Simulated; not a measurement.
## Levels of theory for HgBr (I4/mmm)

All numbers come from a plane-wave code. No magnetic order and no zero-point or thermal motion.

HgBr (started from an entry of an open crystallographic database), relaxed with r2SCAN+rVV10. The symmetry is I4/mmm (No. 139, tetragonal); a = 4.606 Å, c = 11.261 Å in the conventional setting, 29.86 Å³ an atom. Around Hg lie 1 Hg at 2.58 Å and 1 Br at 2.58 Å; around Br lie 1 Hg at 2.58 Å.

```
Hg Br
1.0
    -2.30287    2.30287    5.63045
     2.30287   -2.30287    5.63045
     2.30287    2.30287   -5.63045
Hg Br
2 2
Direct
  0.11446 0.11446 0.00000
  0.88554 0.88554 0.00000
  0.34400 0.34400 0.00000
  0.65600 0.65600 0.00000
```

Relaxed lattice by functional, symmetry kept:

| functional | k mesh | a (Å) | c (Å) | volume (Å³/atom) |
| --- | --- | --- | --- | --- |
| PBE-D3(BJ) | 8×8×8 | 4.650 | 11.282 | 30.50 |
| r2SCAN+rVV10 | 8×8×8 | 4.606 | 11.261 | 29.86 |
| PBE-D4 | 8×8×8 | 4.650 | 11.282 | 30.50 |

Band edges at fixed r2SCAN+rVV10 geometry:
```json
{"level": "LDA", "k mesh": "8×8×8", "gap (eV)": "1.70", "kind": "indirect", "edges": "S₀–Γ (0.28) → Γ–M (0.62)", "least direct gap (eV)": "2.46", "rough cost": "30 core-seconds"}
{"level": "PBE", "k mesh": "8×8×8", "gap (eV)": "1.85", "kind": "indirect", "edges": "S₀–Γ (0.30) → Γ–M (0.60)", "least direct gap (eV)": "2.58", "rough cost": "30 core-seconds"}
{"level": "PBE+SOC", "k mesh": "8×8×8", "gap (eV)": "1.83", "kind": "indirect", "edges": "S₀–Γ (0.28) → Γ–M (0.62)", "least direct gap (eV)": "2.55", "rough cost": "3 core-minutes"}
{"level": "r2SCAN", "k mesh": "8×8×8", "gap (eV)": "2.18", "kind": "indirect", "edges": "S₀–Γ (0.28) → Γ–M (0.62)", "least direct gap (eV)": "2.91", "rough cost": "60 core-seconds"}
{"level": "HSE06", "k mesh": "6×6×6", "gap (eV)": "2.73", "kind": "indirect", "edges": "S₀–Γ (0.28) → Γ–M (0.62)", "least direct gap (eV)": "3.41", "rough cost": "27 core-minutes"}
{"level": "PBE0", "k mesh": "6×6×6", "gap (eV)": "3.40", "kind": "indirect", "edges": "S₀–Γ (0.28) → Γ–M (0.62)", "least direct gap (eV)": "4.07", "rough cost": "27 core-minutes"}
{"level": "G0W0@PBE (356 empty bands, 120 eV, 4×4×4)", "k mesh": "4×4×4", "gap (eV)": "3.00", "kind": "–", "edges": "N → Γ–M (0.50) (mesh)", "least direct gap (eV)": "–", "rough cost": "24 core-minutes"}
```
PBE: smearing of 0.02 eV; the others have fixed occupations.
Wave cutoffs: 420 eV, 500 eV (r2SCAN).
Points off the special ones are mesh points or PBE's searched band edges, reused at the other levels.
The G0W0 gap is PBE's gap over the path plus the quasiparticle shift read on the mesh. G0W0 values are finite-basis, finite-mesh values.
Costs come from shared machines and give only the order; PBE's includes the band path. The runs had 4 threads of Arm Neoverse N1, with other jobs on the host.

HSE06 gives an indirect gap of 2.73 eV, from S₀–Γ (0.28 of the way from S₀) to Γ–M (0.62 of the way from Γ); the least direct gap is 3.41 eV at Γ–M (0.70 of the way from Γ). Spin-orbit coupling changes the PBE gap by -0.02 eV, to 1.83 eV.

r2SCAN covers 38 % of the step from PBE to HSE06, while HSE06 needs about 27 times r2SCAN's cost (on a coarser mesh). Spin-orbit coupling moves the least or the direct gap by up to 0.03 eV, so it can be left out where a tenth of an eV counts. All these functionals give a gap of the same kind, indirect.

PBE (ground state on 6×6×6): The clamped-ion dielectric constant comes out as 4.96 along x and y, 9.20 along z. Born charges, averaged over directions: Hg +1.80, Br -1.80 e.

Only the levels marked +SOC include spin-orbit coupling.

With a shallow d shell on the cation, G0W0 converges slowly in bands and cutoff, so these values are in doubt.
